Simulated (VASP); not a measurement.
# K2Te (Fm-3m) in VASP: notebook, part 2 of 2

VASP 6.6.1. The steps go on from the part before.

### 4 Single point, PBE

This run uses another cell than the first one, of 45.65 Å³/atom, 0.982 times its volume.

File INCAR:

```
SYSTEM = K2Te
PREC     = Accurate       ! precision mode
ENCUT    = 520            ! plane-wave cutoff, eV
EDIFF    = 1E-6           ! SCF threshold, eV
ISMEAR   = 0              ! smearing method
SIGMA    = 0.1            ! smearing width, eV
LREAL    = .False.        ! projectors in reciprocal space
LASPH    = .True.         ! aspherical terms in the spheres
NELM     = 100            ! most SCF steps
ALGO     = Normal         ! electronic algorithm
ISIF     = 2              ! what is computed and relaxed
LWAVE    = .False.        ! write WAVECAR
LCHARG   = .False.        ! write CHGCAR
GGA      = PE             ! functional
NBANDS   = 19             ! bands
```

File KPOINTS:

```
Automatic mesh
0
Gamma
  4 4 4
  0 0 0
```

File POSCAR:

```
K2Te
1.0
    0.0000000000      4.0911879500      4.0911879500
    4.0911879500      0.0000000000      4.0911879500
    4.0911879500      4.0911879500      0.0000000000
K Te
2 1
Direct
    0.7500000000      0.7500000000      0.7500000000
    0.2500000000      0.2500000000      0.2500000000
    0.0000000000      0.0000000000      0.0000000000
```

Potentials or basis: VASP PAW PBE potentials, release 64 (K_sv, Te).

Run with:

```bash
$ cat potpaw_PBE.64/K_sv/POTCAR potpaw_PBE.64/Te/POTCAR > POTCAR
$ mpirun -np 1 vasp_std > vasp.out
```

OUTCAR:

```text
SYSTEM = K2Te
   PREC = Accurate
   ENCUT = 520
   EDIFF = 1E-6
   ISMEAR = 0
   LREAL = .False.
   LASPH = .True.
   NELM = 100
   ISIF = 2
   GGA = PE

 ion  position               nearest neighbor table
   1  0.750  0.750  0.750-   3 3.54   3 3.54   3 3.54   3 3.54
   2  0.250  0.250  0.250-   3 3.54   3 3.54   3 3.54   3 3.54
   3  0.000  0.000  0.000-   1 3.54   1 3.54   1 3.54   1 3.54   2 3.54   2 3.54   2 3.54   2 3.54

  LATTYP: Found a face centered cubic cell.
 ALAT       =     8.1823759000

  Lattice vectors:

 A1 = (   0.0000000000,   4.0911879500,   4.0911879500)
 A2 = (   4.0911879500,   0.0000000000,   4.0911879500)
 A3 = (   4.0911879500,   4.0911879500,   0.0000000000)

Analysis of symmetry for initial positions (statically):
=====================================================================
 Subroutine PRICEL returns:
 Original cell was already a primitive cell.

 Routine SETGRP: Setting up the symmetry group for a
 face centered cubic supercell.

 Subroutine GETGRP returns: Found 48 space group operations
 (whereof 48 operations were pure point group operations)
 out of a pool of 48 trial point group operations.

The static configuration has the point symmetry O_h .

Analysis of symmetry for dynamics (positions and initial velocities):
=====================================================================
 Subroutine PRICEL returns:
 Original cell was already a primitive cell.

 Routine SETGRP: Setting up the symmetry group for a
 face centered cubic supercell.

 Subroutine GETGRP returns: Found 48 space group operations
 (whereof 48 operations were pure point group operations)
 out of a pool of 48 trial point group operations.

The dynamic configuration has the point symmetry O_h .

 Subroutine INISYM returns: Found 48 space group operations
 (whereof 48 operations are pure point group operations),
 and found     1 'primitive' translations

----------------------------------------------------------------------------------------

                                     Primitive cell
[... 98 lines left out ...]
  Fermi-wavevector in a.u.,A,eV,Ry     =   0.916120  1.731216 11.419047  0.839276
  Thomas-Fermi vector in A             =   2.040940
   LORBIT       =      0    0 simple, 1 ext, 2 COOP (PROOUT), +10 PAW based schemes
   GGA     = PE    functional components
   LHFCALC =     F    Hartree Fock is set to
   AEXX    =    0.0000 exact exchange contribution
   IVDW    =     0    specifies the selected vdW correction
   LEPSILON=     F    determine dielectric tensor
   LRPA    =     F    only Hartree local field effects (RPA)
 non-spin polarized calculation
 Gauss-broadening in eV      SIGMA  =   0.10
  energy-cutoff  :      520.00
  volume of cell :      136.96
 maximum number of plane-waves:      3708
 NGX is ok and might be reduce to    48
   NGX = 21   NGY = 21   NGZ = 21

 number of electron      24.0000000 magnetization

 Free energy of the ion-electron system (eV)
  ---------------------------------------------------
  ext. energy  EPLUGINS =         0.00000000
  ---------------------------------------------------
  free energy    TOTEN  =        -8.33237487 eV

  energy without entropy =       -8.33237487  energy(sigma->0) =       -8.33237487

 E-fermi :   0.2782     XC(G=0):  -6.8129

 val. band max:       -0.1917447186   @ k =   0.5000   0.0000   0.0000
 cond. band min:       1.9859671286   @ k =   0.0000   0.0000   0.0000
 fundamental gap:      2.1777118472
 Fermi energy:         0.2781560350

 k-point     1 :       0.0000    0.0000    0.0000
  band No.  band energies     occupation
      1     -29.7586      2.00000
      2     -29.7336      2.00000
      3     -13.3044      2.00000
      4     -13.3044      2.00000
      5     -13.3044      2.00000
      6     -13.2011      2.00000
[... 153 lines left out ...]
      6     -13.2582      2.00000
[... 11 lines left out ...]
     18       6.3105      0.00000
     19       6.9046      0.00000

------------------------ aborting loop because EDIFF is reached ----------------------------------------

  FORCE on cell =-STRESS in cart. coord.  units (eV):
  Direction    XX          YY          ZZ          XY          YZ          ZX
  --------------------------------------------------------------------------------------
  -------------------------------------------------------------------------------------
  Total        0.2269543      0.2269543      0.2269543     -0.0000000      0.0000000      0.0000000
  in kB        2.6550380      2.6550380      2.6550380     -0.0000000      0.0000000      0.0000000
  external PRESSURE =       2.6550380 kB  Pullay stress =       0.0000000 kB

 VOLUME and BASIS-vectors are now :
 -----------------------------------------------------------------------------
  energy-cutoff  :      520.00
  volume of cell :      136.96
      direct lattice vectors                 reciprocal lattice vectors
     0.000000000  4.091187950  4.091187950    -0.122213891  0.122213891  0.122213891
     4.091187950  0.000000000  4.091187950     0.122213891 -0.122213891  0.122213891
     4.091187950  4.091187950  0.000000000     0.122213891  0.122213891 -0.122213891

 POSITION                                       TOTAL-FORCE (eV/Angst)
 -----------------------------------------------------------------------------------
      6.13678      6.13678      6.13678        -0.000000     -0.000000      0.000000
      2.04559      2.04559      2.04559         0.000000     -0.000000      0.000000
      0.00000      0.00000      0.00000        -0.000000      0.000000     -0.000000
 -----------------------------------------------------------------------------------
    total drift:                               -0.000000     -0.000000      0.000000

  FREE ENERGIE OF THE ION-ELECTRON SYSTEM (eV)
  ---------------------------------------------------
  free  energy   TOTEN  =        -8.3323748699 eV

  energy  without entropy=       -8.3323748699  energy(sigma->0) =       -8.33237487
```

OSZICAR:

```text
N       E                     dE             d eps       ncg     rms          rms(c)
DAV:   1     0.147869515819E+03    0.14787E+03   -0.10037E+04   304   0.103E+03
DAV:   2     0.304378608371E+01   -0.14483E+03   -0.14208E+03   336   0.282E+02
DAV:   3    -0.842906149554E+01   -0.11473E+02   -0.11431E+02   549   0.628E+01
DAV:   4    -0.895154863452E+01   -0.52249E+00   -0.52223E+00   445   0.105E+01
DAV:   5    -0.897264197449E+01   -0.21093E-01   -0.21093E-01   466   0.160E+00    0.451E+00
DAV:   6    -0.839823255023E+01    0.57441E+00   -0.11274E+00   328   0.281E+00    0.355E+00
DAV:   7    -0.830633999753E+01    0.91893E-01   -0.73044E-01   353   0.224E+00    0.191E+00
DAV:   8    -0.832951321205E+01   -0.23173E-01   -0.10847E-01   359   0.129E+00    0.410E-01
DAV:   9    -0.832842693624E+01    0.10863E-02   -0.18433E-02   418   0.393E-01    0.195E-01
DAV:  10    -0.833118331500E+01   -0.27564E-02   -0.44426E-03   343   0.213E-01    0.909E-02
DAV:  11    -0.833224260104E+01   -0.10593E-02   -0.32018E-03   350   0.181E-01    0.295E-02
DAV:  12    -0.833229452087E+01   -0.51920E-04   -0.19708E-04   432   0.414E-02    0.247E-02
DAV:  13    -0.833237465892E+01   -0.80138E-04   -0.24986E-04   345   0.451E-02    0.107E-02
DAV:  14    -0.833237486994E+01   -0.21102E-06   -0.40813E-06   346   0.820E-03
   1 F= -.83323749E+01 E0= -.83323749E+01  d E =-.623555E-11
```

stdout:

```text
POSCAR found type information on POSCAR K Te
 POSCAR found :  2 types and       3 ions
 scaLAPACK will be used
 LDA part: xc-table for (Slater+PW92), standard interpolation
 POSCAR, INCAR and KPOINTS ok, starting setup
 FFT: planning ... GRIDC
 FFT: planning ... GRID_SOFT
 FFT: planning ... GRID
 WAVECAR not read
 entering main loop
```

Wall time 38 s (1 thread of AMD EPYC 7R43 (Zen 3), shared host); peak memory 0.28 GiB.

What came out:

| Item | Value |
| --- | --- |
| Free energy | -8.3324 eV |
| Pressure | 0.3 GPa |
| Band gap on the k mesh | 2.18 eV, indirect (least direct gap 2.23 eV) |

Caveat: spin-orbit coupling is left out, which moves the levels of the heavy elements.

### 5 Summary

```tsv
task	cell	k mesh	cutoff (eV)	smearing	gap on the mesh (eV)	pressure (GPa)
single point	Fm-3m, 46.47 Å³/atom	6 × 6 × 6	520	gaussian 0.02 eV	2.14	0.0
relaxation of cell and atoms	relaxed	6 × 6 × 6	600	gaussian 0.02 eV	2.13	0.0
single point	Fm-3m, 45.65 Å³/atom	4 × 4 × 4	520	gaussian 0.1 eV	2.18	0.3
```

Alike in all rows: level PBE; potentials or basis VASP PAW PBE potentials, release 64 (K_sv, Te); no spin polarisation.

Caveats: spin-orbit coupling is left out, which moves the levels of the heavy elements.

Total energies depend on the potentials used, so only differences within one code and one set of settings carry meaning.
